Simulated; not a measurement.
Formation energy of PtTe

The computed numbers are results of r²SCAN, scalar-relativistic (collinear spin) in a plane-wave PAW code at 500 eV, Γ-centred 10×10×10 mesh, 0.05 eV Gaussian smearing; PAW files: the program's generated set soft_2.

The chain of runs began from a cell as deposited in COD, expanded in volume. Of that entry: the entry's cell lengths or inner coordinates differ somewhat from later room-temperature determinations.

It takes space group R-3m (No. 166, trigonal). The conventional cell has a = 3.972 Å, b = 3.972 Å, c = 20.739 Å, α = 90.00°, β = 90.00°, γ = 120.00°. Te (site symmetry 3m) is surrounded by 3 Pt at 2.61 Å. Pt (site symmetry 3m) is surrounded by 3 Te at 2.61 Å and 3 Pt at 2.74 Å. (Neighbours are counted to 15 % beyond the shortest distance.)

The elements were computed in their standard states with the same datasets, cutoff and functional. Total energies depend on the potentials used, so only differences within one code and one set of settings carry meaning.

Energy of the relaxed cell (4 atoms, smearing extrapolated to zero): -39064.749 eV. Elements, in eV/atom: Te -6994.823, Pt -12536.783.

Problem. What is the formation energy?

Solution. [-39064.749 − (2 × -6994.823 + 2 × -12536.783)] / 4 = -0.38 eV/atom, or -37 kJ per mole of atoms.

The value is for 0 K, without zero-point energy. A negative value shows stability against the elements alone, not against other compounds or structures.

These numbers lack spin–orbit coupling. The structure is layered, and this functional has no dispersion term, so the layers' spacing is poorly fixed, often too long, and so is what hangs on it. The relaxed cell is 4 % larger in volume than the cell of this structure in the Crystallography Open Database (22.65 Å³/atom, 1990).

Cost: the run behind this (4 atoms in its input, 2 SCF iterations) took 1.8 min on 4 threads of Arm Neoverse V2, with a peak memory of 2 GiB. The command was `dft run input.yaml --threads 4 --pin off --max-ram 7168MiB --backend cpu --events-out ev --progress --plain --runs-dir out`. The host was shared, so the time is rough. The program was a development build.
